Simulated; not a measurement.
The system is CrSiTe3.

```xyz
10
Lattice="3.4153 1.9718 7.2577 -3.4153 1.9718 7.2577 0.0000 -3.9436 7.2577" Properties=species:S:1:pos:R:3 pbc="T T T"
Te    1.2367   -1.8239    8.9892
Te   -2.1978   -0.1590    8.9892
Te    0.9612    1.9829    8.9892
Te   -0.9612   -1.9829   12.7838
Te    2.1978    0.1590   12.7838
Te   -1.2367    1.8239   12.7838
Cr    0.0000    0.0000   14.5049
Cr    0.0000    0.0000    7.2681
Si    0.0000    0.0000    1.1366
Si    0.0000    0.0000   20.6364
```

The cell is a database's computed one.

Base run:

- Program: an electronic-structure code
- Functional: LDA
- Potentials or basis: all-electron LAPW, scalar-relativistic
- Cutoff: 228 eV (chosen from the basis error)
- Basis error allowed: 0.002 eV/atom
- k mesh: 5 × 5 × 5
- Occupations: fermi-dirac, width 0.05 eV
- Spin: collinear spin, ferromagnetic start
- Starting moments: [0.0, 0.0, 0.0, 0.0, 0.0, 0.0, 3.0, 3.0, 0.0, 0.0] μB

Its results: band gap on the k mesh 0.48 eV, indirect (least direct gap 0.74 eV); pressure -3.6 GPa; net moment 6.00 μB per cell; site moments Te -0.09; Cr +3.14; Si +0.03 μB; largest force 0.462 eV/Å.

Problem. The run is repeated on the same cell with these changes: functional from LDA to r2SCAN. What comes out?

Solution. Band gap on the k mesh 0.70 eV, indirect (least direct gap 1.02 eV); pressure 0.0 GPa; net moment 6.00 μB per cell; site moments Te -0.13; Cr +3.32; Si +0.03 μB; largest force 0.029 eV/Å.

r2SCAN gives the wider gap, since meta-GGAs in the generalised Kohn-Sham scheme recover part of the derivative discontinuity.

Caveats: spin-orbit coupling is left out, which moves the levels of the heavy elements; only a ferromagnetic start was run, and an antiferromagnetic order may lie lower in energy.

A k mesh can miss the band edges.

Wall times with 10 atoms in the input: LDA band structure, 47 s; r2SCAN band structure, 51 s. They ran on 8 threads of Intel Xeon 6975P-C (Granite Rapids). Launch command: `dft run input.yaml --threads 8 --pin off --max-ram 28672MiB --backend cpu --events-out ev --progress --plain --runs-dir out`. Each time covers all that its run computed. The hosts were shared, and the program was a development build.
